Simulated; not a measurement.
Runs of the program on LaP. The structure is cubic, space group Fm-3m (No. 225). Conventional cell: a = 6.025 Å, b = 6.025 Å, c = 6.025 Å, α = 90.00°, β = 90.00°, γ = 90.00°. Around La (site symmetry m-3m) lie 6 P at 3.01 Å. P (site symmetry m-3m) is surrounded by 6 La at 3.01 Å.

| task | level | points for each segment of the path | gap on the mesh (eV) | pressure (GPa) | V0 of scaled cells (Å³/atom) | B0 (GPa) |
| --- | --- | --- | --- | --- | --- | --- |
| band structure | HSE06 | 4 | 0.08 | 0.9 | - | - |
| equation of state | PBE0 | - | - | - | (c) | 79 |
| equation of state | HSE06 | - | - | - | 27.67 | (b) |
| single point | PBE0 | - | (a) | 1.1 | - | - |

Alike in all rows: potentials or basis built-in PAW; no spin polarisation; cell as given; k mesh 6 × 6 × 6; cutoff (eV) 420; smearing fermi-dirac 0.05 eV.

Estimate the missing entries.

(a) 0.66; (b) 77; (c) 27.70.

Caveats: the magnetic or orbital state may not be the lowest; spin-orbit coupling is left out, which moves the levels of the heavy elements (some runs); the PAW data sets come from PBE, with cores solved anew for the run's functional, which leaves a small shift of forces and pressure (some runs); the thresholds are loose for stress (some runs); the PAW data sets were made with another functional, which shifts forces and pressure a little (some runs).

A k mesh can miss the band edges, and the runs leave out spin-orbit coupling on La.

Timing: 4 timed runs behind this (inputs of 2 atoms) took 29 s to 5.5 min of wall time each, on 2 threads of AMD EPYC 7R13 (Zen 3), plus one NVIDIA H100 GPU for 2 of the runs. Of these: PBE0 single point, 29 s on one NVIDIA H100 GPU, with 2 threads; PBE0 equation of state, 5.5 min on 2 threads. This isn't a like-for-like benchmark. The hosts were shared, so the times are rough. The program was a development build.
